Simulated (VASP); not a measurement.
A calculation with VASP 6.6.1 of YSi2 (ASE script, structure from a P1 CIF):

File run.py:

```python
from ase.calculators.vasp import Vasp
from ase.dft.bandgap import bandgap
from ase.io import read

atoms = read('YSi2.cif')
calc = Vasp(
    directory='calc',
    xc='pbesol',
    pp='PBE',
    setups='recommended',
    pp_version='54',
    prec='Accurate',
    encut=520,
    ediff=1e-07,
    ismear=0,
    sigma=0.1,
    lreal=False,
    lasph=True,
    nelm=80,
    algo='Normal',
    isif=2,
    lwave=False,
    lcharg=True,
    lelf=True,
    lvhar=True,
    kpts=[8, 8, 7],
    gamma=True,
)
atoms.calc = calc

print('energy (eV):', atoms.get_potential_energy())
print('free energy (eV):', atoms.get_potential_energy(force_consistent=True))
print('forces (eV/A):')
print(atoms.get_forces())
print('stress (eV/A^3, Voigt):', atoms.get_stress())
print('Fermi level (eV):', calc.get_fermi_level())
gap, top, bottom = bandgap(calc)
print('band gap (eV):', gap, 'from (spin, k, band)', top, 'to', bottom)
```

The input YSi2.cif:

```cif
data_YSi2
_cell_length_a 3.85000000
_cell_length_b 3.85000000
_cell_length_c 4.14000000
_cell_angle_alpha 90.00000000
_cell_angle_beta 90.00000000
_cell_angle_gamma 120.00000000
_space_group_name_H-M_alt 'P1'
_space_group_name_Hall 'P 1'
_space_group_IT_number 1
loop_
_space_group_symop_operation_xyz
'x,y,z'
loop_
_atom_site_label
_atom_site_type_symbol
_atom_site_symmetry_multiplicity
_atom_site_Wyckoff_symbol
_atom_site_fract_x
_atom_site_fract_y
_atom_site_fract_z
_atom_site_occupancy
Y1 Y 1 a 0.0000000000 0.0000000000 0.0000000000 1
Si1 Si 1 a 0.6666666667 0.3333333333 0.5000000000 1
Si2 Si 1 a 0.3333333333 0.6666666667 0.5000000000 1
```

Potentials or basis: VASP PAW PBE potentials, release 54 (Y_sv, Si).

Command:

```sh
$ python run.py
```

Problem. Write the same calculation in another form: native input, structure from a POSCAR.

Solution. As run:

INCAR

```
PREC = Accurate
ENCUT = 520
EDIFF = 1E-6
ISMEAR = 0
SIGMA = 0.1
LREAL = F
LASPH = T
NELM = 60
ALGO = Normal
ISIF = 2
LWAVE = F
LCHARG = F
GGA = PS
NBANDS = 16
```

Contents of KPOINTS:

```
regular mesh
0
Gamma
  8 8 7
```

Contents of POSCAR:

```
YSi2
1.0
    3.8500000000      0.0000000000      0.0000000000
   -1.9250000000      3.3341978046      0.0000000000
    0.0000000000      0.0000000000      4.1400000000
Y Si
1 2
Direct
    0.0000000000      0.0000000000      0.0000000000
    0.6666666667      0.3333333333      0.5000000000
    0.3333333333      0.6666666667      0.5000000000
```

Potentials or basis: VASP PAW PBE potentials, release 54 (Y_sv, Si).

The run is started by

```bash
$ cat potpaw_PBE.54/Y_sv/POTCAR potpaw_PBE.54/Si/POTCAR > POTCAR
$ mpirun -np 1 vasp_std > vasp.out
```

Both were run:

|  | ASE script, structure from a P1 CIF | native input, structure from a POSCAR |
| --- | --- | --- |
| Pressure | 7.6 GPa | 7.6 GPa |
| Band gap on the k mesh | none (metal or under the smearing width) | none (metal or under the smearing width) |

Keys that steer only the numerical path or the files written may differ.

Caveat: the PAW data sets were made with another functional, which shifts forces and pressure a little.

Cost: of two timed runs behind this (PBEsol single point; inputs of 3 atoms), the shorter took 15 s of wall time and the longer 16 s, on one MPI rank of Intel Xeon 6975P-C (Granite Rapids). The hosts were shared, so the times are rough.
